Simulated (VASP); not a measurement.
# CoBiO3 (P4mm) in VASP: a series of runs, part 2 of 2

VASP 6.6.1. Earlier steps stand in the parts before.

## 4. Single point, r2SCAN, collinear spin, ferromagnetic start

INCAR

```
SYSTEM = CoBiO3
  PREC = Accurate
  ENCUT = 340
  EDIFF = 1E-6
  ISMEAR = 0
  SIGMA = 0.05
  LREAL = .FALSE.
  LASPH = .TRUE.
  NELM = 100
  ALGO = Normal
  ISIF = 2
  LWAVE = .FALSE.
  LCHARG = .FALSE.
  ISPIN = 2
  MAGMOM = 0 2 0 0 0
  LORBIT = 11
  LMAXMIX = 4
  METAGGA = R2SCAN
  LMIXTAU = .TRUE.
  ADDGRID = .FALSE.
```

KPOINTS

```
Automatic mesh
0
G
  4 4 4
  0 0 0
```

POSCAR

```
CoBiO3
1.0
    3.7244439550      0.0000000000      0.0000000000
    0.0000000000      3.7244439550      0.0000000000
    0.0000000000      0.0000000000      4.0208322700
Bi Co O
1 1 3
Direct
   -0.0051670000      0.0151680000      0.0698210000
    0.4785060000      0.5208940000      0.6309460000
   -0.0013140000      0.4854870000      0.6851060000
    0.5204790000      0.5109580000      0.1551370000
    0.4996360000      0.0041430000      0.7082260000
```

Potentials or basis: VASP PAW PBE potentials, release 64 (Bi, Co, O).

Command:

```console
$ cat potpaw_PBE.64/Bi/POTCAR potpaw_PBE.64/Co/POTCAR potpaw_PBE.64/O/POTCAR > POTCAR
$ mpirun -np 1 vasp_std > vasp.out
```

OUTCAR:

```text
SYSTEM = CoBiO3
   PREC = Accurate
   ENCUT = 340
   EDIFF = 1E-6
   ISMEAR = 0
   LREAL = .FALSE.
   LASPH = .TRUE.
   NELM = 100
   ISIF = 2
   ISPIN = 2
   LORBIT = 11
   METAGGA = R2SCAN

 Found     36 irreducible k-points:

 Following reciprocal coordinates:
            Coordinates               Weight
  0.000000  0.000000  0.000000      1.000000
  0.250000  0.000000  0.000000      2.000000
  0.000000  0.250000  0.000000      2.000000
  0.500000  0.000000  0.000000      1.000000
  0.000000  0.500000  0.000000      1.000000
  0.250000  0.250000  0.000000      2.000000
   k-points           NKPTS =     36   k-points in BZ     NKDIM =     36   number of bands    NBANDS=     21
   number of dos      NEDOS =    301   number of ions     NIONS =      5
   total plane-waves  NPLWV =  13824
   dimension x,y,z NGX =    24 NGY =   24 NGZ =   24
   dimension x,y,z NGXF=    48 NGYF=   48 NGZF=   48
   ions per type =               1   1   3
   NGX,Y,Z   is equivalent  to a cutoff of  10.71, 10.71,  9.92 a.u.
   NGXF,Y,Z  is equivalent  to a cutoff of  21.43, 21.43, 19.85 a.u.
 SYSTEM =  CoBiO3
   PREC   = accura    normal or accurate (medium, high low for compatibility)
   ISTART =      0    job   : 0-new  1-cont  2-samecut
   ICHARG =      2    charge: 1-file 2-atom 10-const
   ISPIN  =      2    spin polarized calculation?
   LNONCOLLINEAR =      F non collinear calculations
   LSORBIT =      F    spin-orbit coupling
   LASPH  =      T    aspherical Exc in radial PAW
   ENCUT  =  340.0 eV  24.99 Ry    5.00 a.u.   5.60  5.60  6.05*2*pi/ulx,y,z
   NELM   =    100;   NELMIN=  2; NELMDL= -5     # of ELM steps
   EDIFF  = 0.1E-05   stopping-criterion for ELM
   LREAL  =      F    real-space projection
   EDIFFG = 0.1E-04   stopping-criterion for IOM
   NSW    =      0    number of steps for IOM
   IBRION =     -1    ionic relax: 0-MD 1-quasi-New 2-CG
   NFREE  =      0    steps in history (QN), initial steepest desc. (CG)
   ISIF   =      2    stress and relaxation
   ISYM   =      2    0-nonsym 1-usesym 2-fastsym
   POTIM  = 0.5000    time-step for ionic-motion
   TEBEG  =    0.0;   TEEND  =   0.0 temperature during run
[... 36 lines left out ...]
  free energy    TOTEN  =       -95.49862121 eV

  energy without entropy =      -95.49626874  energy(sigma->0) =      -95.49744498

 E-fermi :   7.5118     XC(G=0): -12.6093

 val. band max:        7.5055650805   @ k =   0.2500   0.2500   0.2500
 cond. band min:       7.5373504468   @ k =  -0.2500   0.2500   0.5000
 fundamental gap:      0.0317853662
 Fermi energy:         7.5118142040

 spin component 1

 k-point     1 :       0.0000    0.0000    0.0000
  band No.  band energies     occupation
      1     -13.9722      1.00000
      2     -11.7854      1.00000
      3     -11.2192      1.00000
      4      -2.2227      1.00000
      5       0.8929      1.00000
      6       0.9277      1.00000
[... 133 lines left out ...]
     20      11.9598      0.00000
     21      12.5827      0.00000

 [... further k-points ...]

 spin component 2

 k-point     1 :       0.0000    0.0000    0.0000
  band No.  band energies     occupation
      1     -13.9831      1.00000
      2     -11.7629      1.00000
      3     -11.2784      1.00000
      4      -2.2063      1.00000
      5       0.8973      1.00000
      6       0.9243      1.00000
[... 133 lines left out ...]
     20      12.0326      0.00000
     21      12.6132      0.00000

 [... further k-points ...]
[... 5 lines left out ...]
  --------------------------------------------------------------------------------------
  -------------------------------------------------------------------------------------
  Total       -5.4664923     -5.4606484     -7.3251856      0.1910159      0.0570000     -0.6454245
  in kB     -157.0292218   -156.8613502   -210.4216252      5.4870806      1.6373679    -18.5403183
  external PRESSURE =    -174.7707324 kB  Pullay stress =       0.0000000 kB

 VOLUME and BASIS-vectors are now :
 -----------------------------------------------------------------------------
  energy-cutoff  :      340.00
  volume of cell :       55.77
      direct lattice vectors                 reciprocal lattice vectors
     3.724443955  0.000000000  0.000000000     0.268496455  0.000000000  0.000000000
     0.000000000  3.724443955  0.000000000     0.000000000  0.268496455  0.000000000
     0.000000000  0.000000000  4.020832270     0.000000000  0.000000000  0.248704729

 POSITION                                       TOTAL-FORCE (eV/Angst)
 -----------------------------------------------------------------------------------
      3.70520      0.05649      0.28074        -0.514103      0.297515     -0.447724
      1.78217      1.94004      2.53693         1.851650     -1.361413      0.557972
      3.71955      1.80817      2.75470        -1.090655      0.320434      0.176293
      1.93849      1.90303      0.62378        -0.183240     -0.171182      0.072492
      1.86087      0.01543      2.84766        -0.063652      0.914646     -0.359033
 -----------------------------------------------------------------------------------
    total drift:                                0.002473     -0.008999      0.016947

  FREE ENERGIE OF THE ION-ELECTRON SYSTEM (eV)
  ---------------------------------------------------
  free  energy   TOTEN  =       -95.4986212063 eV

  energy  without entropy=      -95.4962687437  energy(sigma->0) =      -95.49744498

 total charge

# of ion       s       p       d       tot
------------------------------------------
    1        1.797   1.151   0.222   3.170
    2        0.426   0.654   7.228   8.308
    3        1.642   3.507   0.000   5.149
    4        1.638   3.452   0.000   5.090
    5        1.643   3.508   0.000   5.152
--------------------------------------------------
tot          7.147  12.273   7.449  26.869

 magnetization (x)

# of ion       s       p       d       tot
------------------------------------------
    1        0.003   0.013   0.001   0.017
    2        0.018   0.009   1.185   1.211
    3        0.006   0.000   0.000   0.006
    4        0.005  -0.050   0.000  -0.045
    5        0.006  -0.020   0.000  -0.014
--------------------------------------------------
tot          0.038  -0.048   1.186   1.176
```

stdout:

```text
POSCAR found type information on POSCAR BiCoO
 POSCAR found :  3 types and       5 ions
 scaLAPACK will be used
 -----------------------------------------------------------------------------
|                                                                             |
|                                                                             |
|     You enforced a specific xc type in the INCAR file but a different       |
|     I HOPE YOU KNOW WHAT YOU ARE DOING!                                     |
|                                                                             |
 -----------------------------------------------------------------------------

 LDA part: xc-table for (None), standard interpolation
 POSCAR, INCAR and KPOINTS ok, starting setup
 FFT: planning ... GRIDC
 FFT: planning ... GRID_SOFT
 FFT: planning ... GRID
 WAVECAR not read
 entering main loop
```

Wall time 2 min (1 thread of Intel Xeon Platinum 8488C (Sapphire Rapids), shared host); peak memory 0.18 GiB.

The run converged, but a check on its numbers failed (symmetry, net force, bounds or a known fault of this set-up), so they aren't taken as properties of the crystal.

Caveat: the k mesh is coarse (spacing up to 0.42 Å⁻¹), so the values aren't converged; the cutoff lies under the usual one of these potentials, so the numbers hold a large basis-set error; the PAW data sets were made with another functional, which shifts forces and pressure a little; spin-orbit coupling is left out, which moves the levels of the heavy elements; a cell with one magnetic atom can't hold antiferromagnetic order, which such compounds often take; semilocal functionals often make such compounds metallic where correlation or magnetic order opens a gap, which also shifts bond lengths.

## 5. Single point, r2SCAN, collinear spin, ferromagnetic start

INCAR, as its differences from that of step 4:

```diff
@@ -2,3 +2,3 @@
   PREC = Accurate
-  ENCUT = 340
+  ENCUT = 460
   EDIFF = 1E-6
```

KPOINTS

```
Automatic mesh
0
G
  4 4 3
  0 0 0
```

POSCAR

```
CoBiO3
1.0
    3.7244439550      0.0000000000      0.0000000000
    0.0000000000      3.7244439550      0.0000000000
    0.0000000000      0.0000000000      4.0208322700
Bi Co O
1 1 3
Direct
    0.0000000000      0.0000000000      0.0509553300
    0.5000000000      0.5000000000      0.6228065600
    0.0000000000      0.5000000000      0.6960848700
    0.5000000000      0.5000000000      0.1625723100
    0.5000000000      0.0000000000      0.6960848700
```

Command:

```console
$ cat potpaw_PBE.64/Bi/POTCAR potpaw_PBE.64/Co/POTCAR potpaw_PBE.64/O/POTCAR > POTCAR
$ mpirun -np 1 vasp_std > vasp.out
```

Run time: 74 s. Hardware: 1 thread of Intel Xeon Platinum 8488C (Sapphire Rapids), shared host; peak memory 0.19 GiB.

These settings aren't checked as converged: the numbers below hold their error.

Results:

| Quantity | Value |
| --- | --- |
| Free energy | -95.4060 eV |
| Pressure | 2.5 GPa |
| Largest force | 0.537 eV/Å |
| Band gap on the k mesh | none (metal or under the smearing width) |
| Net moment | 1.29 μB per cell |
| Site moments | Bi +0.00; Co +1.25; O -0.01, +0.04 μB |
| Valence electrons inside the program's atomic spheres | Bi 3.23; Co 8.33; O 5.06, 5.00 |

Caveat: the k mesh is coarse (spacing up to 0.52 Å⁻¹), so the values aren't converged; the cutoff is under 1.25 times the usual one of these potentials, so pressure, stress and relaxed cells hold a basis-set (Pulay) error; the PAW data sets were made with another functional, which shifts forces and pressure a little; spin-orbit coupling is left out, which moves the levels of the heavy elements; a cell with one magnetic atom can't hold antiferromagnetic order, which such compounds often take; semilocal functionals often make such compounds metallic where correlation or magnetic order opens a gap, which also shifts bond lengths.
